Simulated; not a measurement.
**LiMnO$_{2}$: does the functional change the magnetic order?**

```
CELL_PARAMETERS angstrom
2.80800 0.00000 0.00000
0.00000 4.57400 0.00000
0.00000 0.00000 5.75200
ATOMIC_POSITIONS crystal
Li 0.00000 0.00000 0.11610
Li 0.50000 0.50000 0.88390
Mn 0.00000 0.00000 0.63477
Mn 0.50000 0.50000 0.36523
O 0.00000 0.50000 0.14230
O 0.50000 0.00000 0.85770
O 0.00000 0.50000 0.59930
O 0.50000 0.00000 0.40070
```

The same starts (parallel, antiparallel patterns that fit this cell, and no moments) were run with plane-wave PAW DFT (atoms fixed, collinear spin, no spin-orbit coupling; 8×5×4 Γ-centred mesh, fermi-dirac occupations of width 0.050 eV) at these levels: PBE, 420 eV; PBE with U_eff = 4.0 eV on Mn d (all-electron-ortho-atomic projectors), 420 eV.

Task: How do order, exchange and moments depend on the level?

Result: The runs give, at zero smearing:

| level | lowest state | mean moment on Mn (μB) | parallel less best compensated antiparallel (meV per Mn) | gain over no moments (meV per Mn) |
| --- | --- | --- | --- | --- |
| PBE | antiparallel, compensated | 3.07 | +52 | 1446 |
| PBE + U | antiparallel, compensated | 3.29 | +13 | 2991 |

Site moments are taken in small spheres that don't touch (radius about 0.4 of the atom's shortest bond), so those of the magnetic atoms read low. Both levels favour antiparallel moments: the difference runs from +13 to +52 meV per Mn. The U weakens the coupling, as expected where exchange goes by hopping and scales with the inverse of the on-site repulsion. The moment grows from 3.07 μB under PBE to 3.29 μB under PBE + U.

The cell is that of a Crystallography Open Database entry, unchanged.

Caveats: only orders that fit this cell were tried, so the true order may need a larger cell or canted moments; atoms and cell are held at the entry's values; differences under about 5 meV per magnetic atom weren't tested against a denser mesh or another U, and are taken as unresolved; the U is a value in common use, not computed for this crystal; the state without moments isn't the paramagnet, so the last column is no ordering energy, and a U inflates it; the entry's cell stands up to +8 GPa off zero pressure at these levels; the nearest magnetic pairs stand parallel in every state found, so their coupling isn't measured.
